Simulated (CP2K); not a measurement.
Crystal: CuO.

```
Cu O
1.0
     2.99327    0.00000    0.00000
     1.49663    2.59225    0.00000
     1.49663    0.86408    4.88799
Cu O
2 2
Cartesian
  2.9525 1.6581 2.3854
  2.9525 3.3863 4.8294
  4.5307 2.6623 3.7246
  1.5374 0.9341 1.2806
```

The cell comes from a database or a generator and needn't be the stable form of this composition.

The cell isn't the ideal one: atoms moved 0.2 Å in one direction.

Base run:

```yaml
Program: CP2K 2026.2
Functional: HLE17
Potentials_or_basis: POTENTIAL_UZH Cu GTH-PBE-q11, O GTH-PBE-q6; TZVP-MOLOPT-PBE-GTH basis
Density_cutoff: 11565 eV
k_mesh: 10 × 10 × 6
Occupations: fermi-dirac, width 0.05 eV
Spin: no spin polarisation
```

Its results: band gap on the k mesh none (metal or under the smearing width); pressure -12.1 GPa.

After a change of settings the same cell gave: band gap on the k mesh none (metal or under the smearing width); pressure 8.4 GPa. Which change was it?
A. functional from HLE17 to rev-vdW-DF2
B. functional from HLE17 to LDA
C. functional from HLE17 to PBEsol
D. functional from HLE17 to OLYP

D.

Caveats: the potentials were made for another functional, which shifts forces and pressure; the basis of atomic orbitals isn't converged, which shifts pressures, moduli and gaps; the run has no spin polarisation; semilocal functionals often make such compounds metallic where correlation or magnetic order opens a gap, which also shifts bond lengths; the potentials were made for a functional far from this one (some runs).

Runs at the PBE level aren't shown here.

Time and hardware: 6 timed runs behind this (inputs of 4 atoms) took 3 to 6.1 min of wall time each (median 3.3 min), on 2 MPI ranks of Arm Neoverse V1. Launch command: `OMP_NUM_THREADS=1 mpirun -n 2 cp2k.psmp -i cuo_charges.inp -o cuo_charges.out`. The hosts were shared, so the times are rough.
